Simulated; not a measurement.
## Gradients and hyperfine constants around a point defect in SiO2 with Cr replacing Si

Defect: Cr replacing Si, cell charge -1, 36 atoms; a supercell of SiO2 (quartz type, P3_121) built from a COD entry, with the ions relaxed around the defect (PBE).

```xyz
36
Lattice="-7.3737 4.2572 5.4091 7.3737 -4.2572 5.4091 2.4579 4.2572 -5.4091" Properties=species:S:1:pos:R:3 pbc="T T T"
Cr    2.8119    0.0073    1.8124
Si    2.6714    0.1239    7.2662
Si    0.1282    4.1477    1.7268
Si    7.4776   -0.0117    1.8165
Si   -1.3248    2.2529    3.6022
Si    6.0014   -2.0586    3.5668
Si    3.6098    2.3888   -1.7584
Si    3.6671    2.4517    3.6126
Si    1.1404    1.8785   -0.0364
Si    1.1888    2.0278    5.3986
Si   -1.3023    6.0739   -0.0057
Si    6.0071    2.0358    0.0384
O    -0.2786    1.7815    4.7493
O    -0.3547    1.6963   -0.6862
O     4.5358    1.7349   -0.5643
O    -2.7776    5.9500   -0.6777
O     1.0661    2.9279    1.2287
O     1.0608    3.1108    6.6020
O    -3.7220    2.6748    6.7394
O     3.5759   -1.0679    6.6058
O    -0.8681    3.6537    2.9233
O     6.4971   -0.6430    2.9420
O     1.7375   -0.4330    3.2464
O     1.8272   -0.3539    8.5729
O     1.6629    0.4465    0.4472
O     1.6811    0.6410    6.0778
O    -0.7234    4.5915    0.4063
O     6.5400    0.6334    0.6621
O     2.1912    2.6421    4.2893
O     2.0891    2.5559   -1.1865
O     4.5491   -1.7843    4.2379
O    -2.7908    2.4602    4.2419
O     3.5994    1.6228    2.2565
O    -3.7591    5.5930    2.3841
O    -1.4204    1.0820    7.7811
O    -1.3788    1.1088    2.4535
```

Atom numbers follow the list; atoms alike are taken as one site, whose name carries the number of the first.

The defect sits at fractional position (0.1684, 0.4540, 0.2873).

Computed with an electronic-structure code: DFT, PBE, plane waves and PAW, scalar-relativistic, collinear spin, 420 eV cutoff, Γ-centred 3×3×4 k-points, Fermi–Dirac smearing 0.01 eV, cell charge -1. Start moments as typed (μB): 3 on each Cr, none on the rest.

V_zz is the principal component of the electric field gradient with the largest magnitude, η = (V_xx − V_yy)/V_zz and C_Q = eQV_zz/h.

Moments used: Q(53Cr) = -150.0 mb; Q(17O) = -25.58 mb. A dash for C_Q marks nuclei without such a moment.

A_iso = (2μ₀/3) g_e μB g_N μN ρ_s(0)/(2S h), the Fermi-contact part, from the all-electron spin density at the nucleus; none is given for heavy atoms that carry spin.

The last gradient column comes from a run on the pure host: its own cell of 9 atoms at the same lattice, PBE, 6×6×5 k-points, ions relaxed with PBE. Small differences can come from the two k-meshes.

Q: What gradients do the nuclei at and around the defect feel?

A: The cell carries 3 unpaired electrons (S = 3/2).

| site | atoms alike | distance (Å) | to the next image (Å) | V_zz (10²¹ V/m²) | η | C_Q (MHz) | V_zz (η) in the pure host | m (μB) | A_iso (MHz) |
| --- | --- | --- | --- | --- | --- | --- | --- | --- | --- |
| Cr | 1 | 0.00 | 7.31 | -9.13 | 0.86 | 33.1 | Si 0.63 (0.56) | 2.19 | 28.9 (53Cr) |
| O25 | 1 | 1.84 | 6.33 | 6.94 | 0.37 | -4.29 | 9.34 (0.25) | 0.02 | -0.7 (17O) |
| O23 | 1 | 1.85 | 5.68 | 6.65 | 0.46 | -4.11 | 9.34 (0.25) | 0.02 | 0.1 (17O) |
| O33 | 1 | 1.85 | 5.87 | 5.00 | 0.68 | -3.10 | 9.34 (0.25) | 0.03 | -10.3 (17O) |
| O19 | 1 | 1.86 | 6.50 | 4.87 | 0.66 | -3.01 | 9.34 (0.25) | 0.03 | -11.3 (17O) |
| Si7 | 1 | 3.11 | 4.37 | -2.46 | 0.07 | – | 0.63 (0.56) | 0.00 | -11.4 (29Si) |
| Si9 | 1 | 3.12 | 5.95 | -2.48 | 0.39 | – | 0.63 (0.56) | 0.00 | -12.2 (29Si) |
| Si11 | 1 | 3.15 | 5.18 | -2.56 | 0.66 | – | 0.63 (0.56) | 0.00 | -12.2 (29Si) |
| Si8 | 1 | 3.15 | 4.34 | -2.20 | 0.38 | – | 0.63 (0.56) | 0.00 | -12.6 (29Si) |
| Si5 | 1 | 5.04 | 5.26 | -0.81 | 0.84 | – | 0.63 (0.56) | 0.00 | -0.1 (29Si) |
| O21 | 1 | 5.14 | 5.30 | 9.10 | 0.27 | -5.63 | 9.34 (0.25) | 0.00 | -0.1 (17O) |

The nearest sites are listed, then the nearest (where missing) and the farthest of each element: 11 of 36 sites, with |V_zz| up to 9.98 on the others.

Against the pure host, among the host's own atoms, the gradient tensor moves most on O19 at 1.86 Å, by 5.21 along its most changed direction (V_zz from 9.34 to 4.87); on O21, the farthest listed (5.14 Å), it moves by 0.98. On Si7, Si9, Si11, Si8 and Si5 the largest value lies along another axis than in the host, so the two V_zz can't be compared directly.

The impurity has 4 O at 1.84–1.86 Å.

The defect repeats with the cell of 36 atoms, so it feels its images. Si5 and O21 lie about as near to a second image as to the first, so V_zz and η there (zeros too) aren't those beside a lone defect. The centre was started off its lattice site, so that it could distort. A uniform background compensates the cell's charge. With a gap of 0.7 eV on this mesh, small gradients can still move by 0.1 × 10²¹ V/m² or more as the k-mesh gets denser. Where η is near 1 the sign of V_zz means little. Semilocal functionals spread defect spins too far and underestimate core polarisation. Measured constants also hold orbital terms, which on transition-metal ions can be as large as the contact part and opposite in sign.

The relaxation (14 steps) took 20 min of wall time (79 min of CPU time) and 3.1 GiB at its peak, on 4 threads of Arm Neoverse V2 (aarch64; 8 cores open to the job, memory cap 10.0 GiB, no GPU), a shared host with a load of 0.6 a core.
